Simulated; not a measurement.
## Ni₃Ge films: biaxial stress and wafer bow

Plane-wave DFT, PBE, scalar-relativistic PAW potentials, cutoff 420 eV, no spin-orbit coupling; no spin polarisation. Ni₃Ge in space group Pm-3m, which needn't be the usual phase of this composition, strained equally along a and b of the conventional cell, with c and the atoms relaxed within the symmetry (a film with c along the normal). Stress is the in-plane mean, tension positive.

| strain (%) | stress (GPa) | E − E(0) (meV/atom) |
| --- | --- | --- |
| -4.5 | ? | 47.4 |
| -3.0 | -9.88 | 19.5 |
| -1.5 | -4.44 | 4.5 |
| +0.0 | 0.00 | 0.0 |
| +1.5 | 3.64 | 4.0 |
| +3.0 | 6.57 | 14.9 |
| +4.5 | 8.71 | 31.3 |

Task: Fit the stress, get the biaxial modulus and predict the missing row.

Result: A parabola through the given rows is σ = -0.01 + 2.737 ε -0.1789 ε² GPa (ε in %), so M = dσ/dε = 274 GPa at zero. It predicts -15.95 GPa at -4.5 %; the run gave -16.47 GPa. The miss is 0.52 GPa, more than the fit's scatter: the response is more anharmonic than a parabola allows. The negative square term means that the film is stiffer in compression than in tension. The energies check it: E/V = Mε² at small strain, and a cubic fit with V = 11.45 Å³/atom gives M = 273 GPa, in agreement.

Task: How much does a 20 nm film at +0.2 % strain bow a 300 mm Si(001) wafer 775 μm thick?

Result: The fit, without its small constant, gives σ = 0.54 GPa. Stoney's formula, κ = 6σt_f/(M_s t_s²) with M_s = 180.5 GPa for Si(001) (literature), gives |κ| = 0.60×10⁻³ m⁻¹ and a bow κr²/2 = 6.7 μm at r = 150 mm, with the film side concave (tension pulls the edges up). This assumes a single-crystal or fully textured, unrelaxed film at 0 K.

The cell has no gap in any row, so the stresses hang on mesh and smearing.

Cost: about 19 core-minutes for the runs cited, on AMD EPYC 7R43 (Zen 3) (shared hosts).